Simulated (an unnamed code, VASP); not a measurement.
**One calculation of HfS2, two programs**

Contents of INCAR:

```
SYSTEM = HfS2
  ALGO = Normal
  EDIFF = 1E-6
  ENCUT = 520
  GGA = PE
  ISIF = 2
  ISMEAR = 0
  LASPH = .TRUE.
  LCHARG = .TRUE.
  LELF = .TRUE.
  LREAL = .FALSE.
  LVHAR = .TRUE.
  LWAVE = .FALSE.
  NBANDS = 18
  NELM = 100
  PREC = Accurate
  SIGMA = 0.014
```

KPOINTS

```
k-points
0
G
  8 8 5
  0 0 0
```

POSCAR

```
HfS2
1.0
    3.6396641800      0.0000000000      0.0000000000
   -1.8198320900      3.1520416411      0.0000000000
    0.0000000000      0.0000000000      6.0555624700
Hf S
1 2
Direct
    0.0000000000      0.0000000000      0.0000000000
    0.3333333333      0.6666666667      0.2360479500
    0.6666666667      0.3333333333      0.7639520500
```

input.yaml

```yaml
crystal:
  lattice:
    - [3.63966418, 0.0, 0.0]
    - [-1.81983209, 3.1520416411, 0.0]
    - [0.0, 0.0, 6.05556247]
  atoms:
    - { symbol: Hf, position: [0.0, 0.0, 0.0] }
    - { symbol: S, position: [0.3333333333, 0.6666666667, 0.23604795] }
    - { symbol: S, position: [0.6666666667, 0.3333333333, 0.76395205] }
hamiltonian:
  xc: pbe
  pseudopotentials: { kind: paw }
kpoints:
  mp_grid: { grid: [8, 8, 5] }
scf:
  occupations: { method: gaussian, width: 0.014 }
output:
  forces: true
  stress: true
  eigenvalues: true
```

The cell is a database's computed one.

Alike in both runs: task single point; functional PBE; k mesh 8 × 8 × 5; occupations gaussian, width 0.014 eV; no spin polarisation.

|  | VASP | unnamed code |
| --- | --- | --- |
| version | VASP 6.6.1 | unnamed code |
| potentials or method | VASP PAW PBE potentials, release 64 (Hf_pv, S) | unnamed-code PAW |
| plane-wave cutoff (eV) | 520 | 420 |
| valence electrons in the cell | 22 | 38 |

The unnamed code gave:

```
gap on the k mesh at the Fermi level (eV)       : 1.20
least direct gap on the mesh (eV)               : 1.92
pressure (GPa)                                  : 1.9
largest component of the traceless stress (GPa) : 0.56
rms of the force components (eV/Å)              : 0.102
```

Question: Which values does VASP return?

Answer: gap on the k mesh at the Fermi level (eV): 1.22; least direct gap on the mesh (eV): 1.93; pressure (GPa): 1.3; largest component of the traceless stress (GPa): 0.65; rms of the force components (eV/Å): 0.070.

Atom by atom the forces differ by 0.031 eV/Å (rms over components). The two sets of potentials don't hold the same shells in valence.

Caveats: spin-orbit coupling is left out, which moves the levels of the heavy elements; this functional lacks dispersion, which binds the layers, so the pressure and a relaxed spacing across them are unreliable; an odd mesh through Γ misses points on the zone boundary, where band edges often lie (VASP); odd divisions of the mesh miss points on the zone boundary, where band edges often lie, so the gap on the mesh can be too wide (unnamed code). A hybrid or GW would open this gap; PBE tends to underestimate it.

Time and hardware:

- unnamed code: 1.8 s of wall time on 2 threads of an Intel Xeon at 2.7 GHz, started by `dft run input.yaml --threads 2 --pin off --max-ram 5632MiB --backend cpu --events-out ev --progress --plain --runs-dir out`.

Each time is that of a single run on a shared host, so it is rough. A time includes anything else that the run computed. The unnamed code was a development build.
